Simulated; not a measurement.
## Two states of GdMg

```yaml
crystal:
  lattice:
    - [3.86183, 0.00000, 3.86183]
    - [0.00000, 3.86183, 0.00000]
    - [3.86183, 0.00000, -3.86183]
  atoms:
    - { symbol: Mg, position: [0.00000, 0.50000, 0.50000] }
    - { symbol: Mg, position: [0.50000, 0.50000, 0.00000] }
    - { symbol: Gd, position: [0.00000, 0.00000, 0.00000] }
    - { symbol: Gd, position: [0.50000, 0.00000, 0.50000] }
```

Single point with PBE. Cutoff 420 eV, PAW datasets, 5×6×5 Γ-centred k mesh, fermi-dirac filling (width 0.1 eV).

State A: Gd3 up, Gd4 down (collinear spin). State B: Gd3 up, Gd4 up (collinear spin).

Task: Compare the two self-consistent states.

Result: State B is lower by 7.0 meV an atom at zero smearing; in free energy at this smearing B lies -3.6 meV an atom from A. So small a gap isn't resolved on this mesh where a state is a metal.

```
state  free energy (meV/atom)  largest moment in a small sphere (μB)  net moment (μB/cell)  gap on mesh (eV)  pressure (GPa)  largest force (eV/Å)
    A                     3.6                                   7.16                  0.00             metal            -0.5                  0.00
    B                     0.0                                   7.17                 15.12             metal            -0.5                  0.00
```

Origin: a database entry at a rescaled volume. Caveats: f shells without a U or exact exchange are poorly placed.

Timing: of two timed runs behind this (inputs of 4 atoms), the shorter took 32 s of wall time and the longer 36 s, on one thread (processor not recorded). The program was a development build.
